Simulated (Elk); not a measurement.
## Bands of TaP

```xyz
4
Lattice="-1.6625 1.6625 5.7007 1.6625 -1.6625 5.7007 1.6625 1.6625 -5.7007" Properties=species:S:1:pos:R:3 pbc="T T T"
Ta    1.6625    0.0000    5.6960
Ta    0.0000    0.0000    8.5463
P     0.0000    1.6625    4.7477
P     0.0000    0.0000    1.8974
```

Atom numbers follow the list: Ta1, Ta2, P3, P4.

Structure from Materials Project entry mp-1067587 (possibly hypothetical), not relaxed further.

Spin–orbit coupling is left out, though it moves levels of the heavy atoms by tenths of an eV or more.

Method: DFT, PBE, all-electron APW+lo, Dirac cores, scalar-relativistic bands in Elk 11.2.3 with local patches.

The runs use a Γ-centred 12×12×12 k mesh, Fermi–Dirac smearing of 0.0816 eV, R·Kmax = 8 on the mean sphere radius, lmax = 10, no spin polarisation; Elk's stock basis has no local orbital for empty d or f shells, so empty levels can lie too high; no run of a second program bears this one out, and levels, gaps and moments can depend on Elk's basis and start.

Points in fractions of the reciprocal vectors of this cell: Γ (0, 0, 0), X (0, 0, 0.5), P (0.25, 0.25, 0.25), N (0, 0.5, 0), M (0.5, 0.5, -0.5), S (0.271, 0.729, -0.271), S0 (-0.271, 0.271, 0.271). The path joins them by straight lines in the order Γ–X–P–N–Γ–M–S–S0–Γ; legs that retrace an earlier one aren't tabulated. Energies are in eV from the Fermi level.

(1) List the levels at M between -8 and 6 eV.

(2) List the levels at S0 between -8 and 6 eV.

(3) List the levels at S between -8 and 6 eV.

(4) What is the band gap?

## Answers

(1) -4.62 (×2), -3.04 (×2), -3.01 (×2), -0.93 (×2), 1.53 (×2), 2.83 (×2), 3.69 (×2), 4.85 (×2).

(2) -7.36, -6.11, -3.82, -3.51, -2.57, -2.54, -1.85, -0.11, 0.05, 1.99, 2.53, 3.03, 3.40, 4.06, 4.89.

(3) -7.36, -6.11, -3.82, -3.51, -2.57, -2.54, -1.85, -0.11, 0.05, 1.99, 2.53, 3.03, 3.40, 4.06, 4.89.

(4) None at this level of theory (metallic, semimetallic, or a small gap that the functional closes).

Run time: the Elk run behind this (4 atoms in its input) took 34 min on one thread (processor not recorded).
